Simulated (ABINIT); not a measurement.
A run of ABINIT 10.8.3 (patched build) is set up as follows.

Contents of run.abi:

```
# Pseudopotentials
pp_dirpath "./"
pseudos "Zn.GGA_PBE-JTH.xml, S.GGA_PBE-JTH.xml, O.GGA_PBE-JTH.xml"

# Structure
acell 3*1.0
rprim
     0.0000000000     7.3185388609     7.3185388609
     7.3185388609     0.0000000000     7.3185388609
     7.3185388609     7.3185388609     0.0000000000
ntypat 3
znucl 30 16 8
natom 6
typat 1 2 3 3 3 3
xcart
     5.8095003066     5.8313429210     5.8121028308
     0.0384065971     0.0006080302    -0.0020913142
     6.9096361154     4.7109213649     4.7756475379
     4.7401261797     6.9110845441     4.7208202519
     6.8822089176     6.8673722055     6.9170099342
     4.6751095465     4.7241353721     6.9398827145 Angstrom
chkprim 0
chksymtnons 0
tolsym 1.0e-6

# Plane-wave basis
ecut 23.0
pawecutdg 45.0
pawovlp -1

# k points
kptopt 1
ngkpt 6 6 6
nshiftk 1
shiftk 0.0 0.0 0.0

# Exchange and correlation
ixc 11

# Bands and occupations
nband 26
occopt 3
tsmear 0.05 eV

# SCF cycle
nstep 100
tolvrs 1.0e-9

# Output
iomode 3
prtwf 0
prtden 0
prteig 0
prtebands 0
```

Potentials or basis: JTH PAW PBE v2.0.

The run is started by

```sh
$ abinit run.abi > log 2>&1
```

Q: Estimate the pressure.

A: 4.3 GPa.

Q: What does it give for the band gap on the k mesh?

A: 4.43 eV, direct.

Q: What does it give for the largest force?

A: 5.623 eV/Å.

Stress tensor (GPa, compression positive):
```
 4.09  1.40 -1.15
 1.40  4.43 -4.90
-1.15 -4.90  4.36
```

Caveat: the atomic spheres overlap. A k mesh can miss the band edges.

Time and hardware: the PBE single point behind this (6 atoms in its input) took 35 min on one thread of Arm Neoverse V1. The host was shared, so the time is rough.
